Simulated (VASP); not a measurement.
# InAs in VASP: relaxation of the atoms with PBEsol

Aim: the relaxation of the atoms of InAs with PBEsol.

Program: VASP 6.6.1. These are calculated values, not measurements. Logs are shortened: lines on timing, memory, paths and dates and some standing lists are left out, and cuts for length are marked.

**1. The slab as given**

The cell holds a slab with vacuum, 4 atoms: a = 6.036 Å, b = 4.268 Å, c = 18.134 Å, α = 90.00°, β = 90.00°, γ = 90.00°.

**2. Relaxation of the atoms, PBEsol**

Input file INCAR:

```
  PREC = Accurate
  ENCUT = 520
  EDIFF = 1E-6
  ISMEAR = 1
  SIGMA = 0.1
  LREAL = False
  LASPH = True
  NELM = 60
  ALGO = Normal
  ISIF = 2
  LWAVE = False
  LCHARG = False
  LDIPOL = True
  IDIPOL = 3
  DIPOL = 0.5 0.5 0.500
  GGA = PS
  IBRION = 2
  NSW = 100
  EDIFFG = -0.015
  KPAR = 8
```

Input file KPOINTS:

```
Automatic mesh
0
Gamma
  6 8 1
```

Input file POSCAR:

```
InAs
1.0
    6.0360000000      0.0000000000      0.0000000000
    0.0000000000      4.2680965310      0.0000000000
    0.0000000000      0.0000000000     18.1340482660
In As
2 2
Direct
    0.5000000000      0.5000000000      0.4411590773
    0.0000000000      0.0000000000      0.5588409227
    0.7500000000      1.0000000000      0.4411590773
    0.2500000000      0.5000000000      0.5588409227
```

Potentials or basis: VASP PAW PBE potentials, release 64 (In_d, As).

Launch:

```console
> cat potpaw_PBE.64/In_d/POTCAR potpaw_PBE.64/As/POTCAR > POTCAR
> mpirun -np 8 vasp_std > vasp.out
```

OUTCAR:

```text
PREC = Accurate
   ENCUT = 520
   EDIFF = 1E-6
   ISMEAR = 1
   LREAL = False
   LASPH = True
   NELM = 60
   ISIF = 2
   GGA = PS
   IBRION = 2
   NSW = 100
   EDIFFG = -0.015

 ion  position               nearest neighbor table
   1  0.500  0.500  0.441-   4 2.61   3 2.61   3 2.61
   2  0.000  0.000  0.559-   3 2.61   4 2.61   4 2.61
   3  0.750  0.000  0.441-   2 2.61   1 2.61   1 2.61
   4  0.250  0.500  0.559-   1 2.61   2 2.61   2 2.61

  LATTYP: Found a simple orthorhombic cell.
 ALAT       =     4.2680965310
 B/A-ratio  =     1.4142135625
 C/A-ratio  =     4.2487437044

  Lattice vectors:

 A1 = (   0.0000000000,  -4.2680965310,   0.0000000000)
 A2 = (   6.0360000000,   0.0000000000,   0.0000000000)
 A3 = (   0.0000000000,   0.0000000000,  18.1340482660)

Analysis of symmetry for initial positions (statically):
=====================================================================
 Subroutine PRICEL returns:
 Original cell was already a primitive cell.

 Routine SETGRP: Setting up the symmetry group for a
 simple orthorhombic supercell.

 Subroutine GETGRP returns: Found  4 space group operations
 (whereof  2 operations were pure point group operations)
 out of a pool of  8 trial point group operations.

The static configuration has the point symmetry C_1h.
 The point group associated with its full space group is C_2v.

Analysis of symmetry for dynamics (positions and initial velocities):
=====================================================================
 Subroutine PRICEL returns:
 Original cell was already a primitive cell.

 Routine SETGRP: Setting up the symmetry group for a
 simple orthorhombic supercell.

 Subroutine GETGRP returns: Found  4 space group operations
 (whereof  2 operations were pure point group operations)
 out of a pool of  8 trial point group operations.

The dynamic configuration has the point symmetry C_1h.
 The point group associated with its full space group is C_2v.

 Subroutine INISYM returns: Found  4 space group operations
 (whereof  2 operations are pure point group operations),
[... 141 lines left out ...]
  ext. energy  EPLUGINS =         0.00000000
  ---------------------------------------------------
  free energy    TOTEN  =       -14.55735299 eV

  energy without entropy =      -14.55804685  energy(sigma->0) =      -14.55758428

------------------------ aborting loop because EDIFF is reached ----------------------------------------

  FORCE on cell =-STRESS in cart. coord.  units (eV):
  Direction    XX          YY          ZZ          XY          YZ          ZX
  --------------------------------------------------------------------------------------
  -------------------------------------------------------------------------------------
  Total       -1.1400730     -0.2680289     -0.4961856      0.0000000      0.0000000      0.0000000
  in kB       -3.9098944     -0.9192082     -1.7016745      0.0000000      0.0000000      0.0000000
  external PRESSURE =      -2.1769257 kB  Pullay stress =       0.0000000 kB
[... 95 lines left out ...]
  FREE ENERGIE OF THE ION-ELECTRON SYSTEM (eV)
  ---------------------------------------------------
  free  energy   TOTEN  =       -14.8799800755 eV

  energy  without entropy=      -14.8817199094  energy(sigma->0) =      -14.88056002

[... ionic steps 4 to 16 ...]

--------------------------------------- Ionic step       17  -------------------------------------------

 number of electron      36.0000006 magnetization

------------------------ aborting loop because EDIFF is reached ----------------------------------------
[... 33 lines left out ...]
--------------------------------------- Ionic step       18  -------------------------------------------

 number of electron      36.0000006 magnetization

 dipolmoment           0.000000      0.000000     -0.000000 electrons x Angstroem

------------------------ aborting loop because EDIFF is reached ----------------------------------------

  FORCE on cell =-STRESS in cart. coord.  units (eV):
  Direction    XX          YY          ZZ          XY          YZ          ZX
  --------------------------------------------------------------------------------------
  -------------------------------------------------------------------------------------
  Total       -0.1511870     -1.5289373     -0.0108789      0.0000000      0.0000000      0.0000000
  in kB       -0.5184978     -5.2435093     -0.0373093      0.0000000      0.0000000      0.0000000
  external PRESSURE =      -1.9331054 kB  Pullay stress =       0.0000000 kB
[... 25 lines left out ...]
--------------------------------------- Ionic step       19  -------------------------------------------

 number of electron      36.0000006 magnetization

 dipolmoment           0.000000      0.000000      0.000000 electrons x Angstroem

 Free energy of the ion-electron system (eV)
  ---------------------------------------------------
  ext. energy  EPLUGINS =         0.00000000
  ---------------------------------------------------
  free energy    TOTEN  =       -15.50492748 eV

  energy without entropy =      -15.50518197  energy(sigma->0) =      -15.50501231

 E-fermi :  -2.7416     XC(G=0):  -2.8894

 val. band max:       -2.8167223338   @ k =   0.0000   0.0000   0.0000
 cond. band min:      -1.3956221537   @ k =   0.0000   0.3750   0.0000
 fundamental gap:      1.4211001801
 Fermi energy:        -2.7416156717

 k-point     1 :       0.0000    0.0000    0.0000
  band No.  band energies     occupation
      1     -17.1759      2.00000
      2     -17.0810      2.00000
      3     -17.0051      2.00000
      4     -16.9962      2.00000
      5     -16.9864      2.00000
      6     -16.9486      2.00000
[... 489 lines left out ...]
     21       0.1964      0.00000
     22       0.1964      0.00000

------------------------ aborting loop because EDIFF is reached ----------------------------------------

 vacuum level on the upper side and lower side of the slab       (xc-potential included)        -0.005        -0.005

  FORCE on cell =-STRESS in cart. coord.  units (eV):
  Direction    XX          YY          ZZ          XY          YZ          ZX
  --------------------------------------------------------------------------------------
  -------------------------------------------------------------------------------------
  Total       -0.1785018     -1.5353213     -0.0311042      0.0000000      0.0000000      0.0000000
  in kB       -0.6121742     -5.2654031     -0.1066721      0.0000000      0.0000000      0.0000000
  external PRESSURE =      -1.9947498 kB  Pullay stress =       0.0000000 kB
[... 19 lines left out ...]
  FREE ENERGIE OF THE ION-ELECTRON SYSTEM (eV)
  ---------------------------------------------------
  free  energy   TOTEN  =       -15.5049274767 eV

  energy  without entropy=      -15.5051819690  energy(sigma->0) =      -15.50501231

 reached required accuracy - stopping structural energy minimisation

 vacuum level on the upper side and lower side of the slab         2.223         2.223
```

CONTCAR:

```text
InAs
   1.00000000000000
     6.0359999999999996    0.0000000000000000    0.0000000000000000
     0.0000000000000000    4.2680965310000003    0.0000000000000000
     0.0000000000000000    0.0000000000000000   18.1340482660000006
  In              As
     2     2
Direct
     0.5358463421845430    0.5000000000000000    0.4824191761246754
     0.0358463421845431    0.0000000000000000    0.5175808238753246
     0.7141536578154570    0.0000000000000000    0.4233954289137690
     0.2141536578154569    0.5000000000000000    0.5766045710862312

  0.00000000E+00  0.00000000E+00  0.00000000E+00
  0.00000000E+00  0.00000000E+00  0.00000000E+00
  0.00000000E+00  0.00000000E+00  0.00000000E+00
  0.00000000E+00  0.00000000E+00  0.00000000E+00
```

It took 15 min on 8 MPI ranks of AMD EPYC 7R13 (Zen 3), shared host; peak memory 0.7 GiB.

What came out:

```yaml
Free_energy: -15.5049 eV
Energy_gained_by_relaxing: 236.9 meV/atom
Ionic_steps: 19
Largest_force_after_relaxing: 0.015 eV/Å
Band_gap_on_the_k_mesh: 1.42 eV, indirect (least direct gap 1.52 eV)
```

Forces in eV/Å, atoms in the order of the input:
```
In   0.013  0.000 -0.008
In   0.013  0.000  0.008
As  -0.013  0.000  0.003
As  -0.013  0.000 -0.003
```

The path:
```
step  energy change (eV)  largest force (eV/Å)  pressure (GPa)
   1              0.0000                0.7850           -0.22
   2             -0.0889                0.7682           -0.17
   3             -0.3226                0.7995           -0.06
   4             -0.6752                0.9018           -0.11
   5             -0.6181                1.2626           -1.30
   6             -0.8232                0.7421           -0.41
   7             -0.8390                0.5728           -0.64
   8             -0.8496                0.7141           -0.62
   9             -0.8989                0.4754           -0.68
  10             -0.9428                0.1161           -0.29
  11             -0.9441                0.1077           -0.21
  12             -0.9434                0.1753           -0.20
  13             -0.9458                0.0461           -0.20
  14             -0.9464                0.0356           -0.19
  15             -0.9470                0.0253           -0.20
  16             -0.9473                0.0385           -0.24
  17             -0.9473                0.0326           -0.22
  18             -0.9476                0.0204           -0.19
  19             -0.9476                0.0148           -0.20
```

Final structure:
```
In As
1.0
     6.03600    0.00000    0.00000
     0.00000    4.26810    0.00000
     0.00000    0.00000   18.13405
In As
2 2
Cartesian
  3.2344 2.1340 8.7482
  0.2164 0.0000 9.3858
  4.3106 0.0000 7.6779
  1.2926 2.1340 10.4562
```

Caveat: the PAW data sets were made with another functional, which shifts forces and pressure a little; spin-orbit coupling is left out, which moves the levels of the heavy elements.
